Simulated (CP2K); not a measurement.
## BePd under changes of volume

One of the cells (11.130 Å³/atom); the others are scaled copies at fixed shape and fractional positions:

```xyz
2
Lattice="2.8130 0.0000 0.0000 0.0000 2.8130 0.0000 0.0000 0.0000 2.8130" Properties=species:S:1:pos:R:3 pbc="T T T"
Pd    1.4065    1.4065    1.4065
Be    0.0000    0.0000    0.0000
```

```yaml
Program: CP2K 2026.2
Functional: PBEsol
Potentials_or_basis: POTENTIAL_UZH Pd GTH-PBE-q18, Be GTH-PBE-q4; TZVP-MOLOPT-PBE-GTH basis
Density_cutoff: 11565 eV
k_mesh: 9 × 9 × 9
Occupations: fermi-dirac, width 0.05 eV
Spin: no spin polarisation
```

```csv
volume (Å³/atom),energy over the lowest point (meV/atom),pressure (GPa)
10.462,24.76,12.9
10.684,10.25,8.0
10.907,2.22,3.6
11.130,0.00,-0.3
11.352,2.99,-3.9
11.575,10.64,-7.0
11.797,?,?
```

Question: What does the run at 11.797 Å³/atom give?

Answer: Energy over the lowest point 22.47 meV/atom; pressure -9.9 GPa.

Worked out: A Birch-Murnaghan fit of order 3 (a polynomial in V^(-2/3)) to the other rows has its minimum at 11.11 Å³/atom with B0 = V·E''(V) = 188 GPa and B' = 4.6. It gives 22.39 meV/atom at 11.797 Å³/atom, against the run's 22.47, and -dE/dV = -9.9 GPa, against -9.9.

Energies are extrapolated to zero smearing.

Caveats: the potentials were made for another functional, which shifts forces and pressure; the basis of atomic orbitals isn't converged, which shifts pressures, moduli and gaps.

Timing: 7 timed runs behind this (PBEsol single point; inputs of 2 atoms) took 44 to 68 s of wall time each (median 59 s), on one thread of Arm Neoverse V2. Launch command: `OMP_NUM_THREADS=1 cp2k.psmp -i bepd_eos.inp -o bepd_eos.out`. The hosts were shared, so the times are rough.
